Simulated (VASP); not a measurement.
# BP: RPA energy, by functional

BP, F-43m (no. 216), 2 atoms in the cell.

| Functional | RPA correlation energy, extrapolated (eV) | Correlation energy at the largest cutoff (eV) | Total energy with exact exchange and no correlation (eV) | Total energy in the RPA (eV) | Time (s) |
|---|---|---|---|---|---|
| PBE | -13.329 | -12.823 | -20.437 | -33.765 | 32 |
| PBEsol | -13.369 | -12.868 | -20.405 | -33.774 | 27 |

Limits: The cell's absolute correlation energy isn't converged; only differences at like settings carry meaning.

## Input of the first row

INCAR.step1:
```
ALGO     = Normal         # electronic algorithm
EDIFF    = 1E-8           # SCF threshold, eV
ENCUT    = 350            # plane-wave cutoff, eV
GGA      = PE             # functional
ISMEAR   = 0              # smearing method
LASPH    = T              # aspherical terms in the spheres
LCHARG   = F              # write CHGCAR
LREAL    = F              # projectors in reciprocal space
LWAVE    = T              # write WAVECAR
PREC     = Accurate       # precision mode
SIGMA    = 0.05           # smearing width, eV
```

INCAR.step2, as INCAR.step1 but for:
```
- ALGO = Normal
- LWAVE = T
+ AEXX = 1.0
+ AGGAC = 0.0
+ ALDAC = 0.0
+ ALGO = Eigenval
+ HFRCUT = -1
+ LHFCALC = T
+ LWAVE = F
+ NELM = 1
+ PRECFOCK = Fast
```

INCAR.step3:
```
ALGO     = Exact          # electronic algorithm
EDIFF    = 1E-8           # SCF threshold, eV
ENCUT    = 350            # plane-wave cutoff, eV
GGA      = PE             # functional
ISMEAR   = 0              # smearing method
LASPH    = T              # aspherical terms in the spheres
LCHARG   = F              # write CHGCAR
LOPTICS  = T              # frequency-dependent dielectric function
LREAL    = F              # projectors in reciprocal space
LWAVE    = T              # write WAVECAR
NBANDS   = 353            # bands
NELM     = 1              # most SCF steps
PREC     = Accurate       # precision mode
SIGMA    = 0.05           # smearing width, eV
```

INCAR.step4:
```
ALGO     = ACFDT          # electronic algorithm
EDIFF    = 1E-8           # SCF threshold, eV
ENCUT    = 350            # plane-wave cutoff, eV
GGA      = PE             # functional
ISMEAR   = 0              # smearing method
LASPH    = T              # aspherical terms in the spheres
LCHARG   = F              # write CHGCAR
LREAL    = F              # projectors in reciprocal space
LWAVE    = F              # write WAVECAR
NBANDS   = 356            # bands
NOMEGA   = 12             # frequency points
PREC     = Accurate       # precision mode
PRECFOCK = Fast         
SIGMA    = 0.05           # smearing width, eV
```

KPOINTS:
```
k-points
0
Gamma
  3 3 3
```

POSCAR:
```
BP
1.0
    0.0000000000      2.2690000000      2.2690000000
    2.2690000000      0.0000000000      2.2690000000
    2.2690000000      2.2690000000      0.0000000000
P B
1 1
Direct
    0.7500000000      0.7500000000      0.7500000000
    0.0000000000      0.0000000000      0.0000000000
```

Commands (each step's output is kept before the next begins):
```
cat potpaw_PBE.64/P_GW/POTCAR potpaw_PBE.64/B_GW/POTCAR > POTCAR
cp INCAR.step1 INCAR
mpirun -np 4 vasp_std > vasp.out
cp INCAR.step2 INCAR
mpirun -np 4 vasp_std > vasp.out
cp INCAR.step3 INCAR
mpirun -np 4 vasp_std > vasp.out
cp INCAR.step4 INCAR
mpirun -np 4 vasp_std > vasp.out
```

Changes of the last row against the first:
```
(steps 1 and 3 and 4)
- GGA = PE
+ GGA = PS
```

VASP 6.6.1 took 32 s on 4 cores (Intel Xeon Platinum 8259CL @ 2.50GHz (Skylake/Cascade Lake)), a shared host.
